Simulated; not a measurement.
Crystal: NiSe (Sederholmite).

```
Se Ni
1.0
     3.66130    0.00000    0.00000
    -1.83065    3.17078    0.00000
     0.00000    0.00000    5.35620
Se Ni
2 2
Direct
  0.66667 0.33333 0.75000
  0.33333 0.66667 0.25000
  0.00000 0.00000 0.50000
  0.00000 0.00000 0.00000
```

| Item | Value |
| --- | --- |
| Program | unnamed code |
| Task | relaxation of cell and atoms |
| Functional | PBEsol |
| Dispersion | D4 |
| Potentials or basis | built-in PAW |
| Cutoff | 420 eV (not typed: the program's choice for these potentials) |
| k mesh | 8 × 8 × 5 |
| Occupations | fermi-dirac, width 0.05 eV |
| Spin | collinear spin, ferromagnetic start |
| Starting moments | [0.0, 0.0, 1.0, 1.0] μB |

At the start: volume 15.55 Å³/atom.

Question: Where does the relaxation end?

Answer: It ends after 5 steps and the volume is 14.49 Å³/atom (-6.8 %); space group P6_3/mmc (No. 194, to 0.05 Å); moment 0.00 μB per cell.

Step by step:
| step | energy change (eV) | largest force (eV/Å) | volume (Å³) |
| --- | --- | --- | --- |
| 1 | 0.0000 | 0.0000 | 62.18 |
| 2 | -0.1290 | 0.0000 | 58.68 |
| 3 | -0.1358 | 0.0000 | 57.84 |
| 4 | -0.1359 | 0.0000 | 57.97 |
| 5 | -0.1348 | 0.0000 | 57.97 |

Final structure:
```
CELL_PARAMETERS angstrom
3.62078 0.00000 0.00000
-1.81039 3.13569 0.00000
0.00000 0.00000 5.10546
ATOMIC_POSITIONS crystal
Se 0.66667 0.33333 0.75000
Se 0.33333 0.66667 0.25000
Ni 0.00000 0.00000 0.50000
Ni 0.00000 0.00000 0.00000
```

Caveat: the plane-wave basis is chosen anew once the cell has moved, so the energies of steps on either side of that aren't comparable; the PAW data sets come from PBE, with cores solved anew for the run's functional, which leaves a small shift of forces and pressure; the starting moments weren't kept.

Cost: the PBEsol+D4 cell relaxation behind this (4 atoms in its input) took 18 s on 2 threads of Intel Xeon Platinum 8488C (Sapphire Rapids), with a peak memory of 0.51 GiB. Launch command: `dft run input.yaml --threads 2 --pin off --max-ram 5632MiB --backend cpu --events-out ev --progress --plain --runs-dir out`. The host was shared with other jobs. The program was a development build.
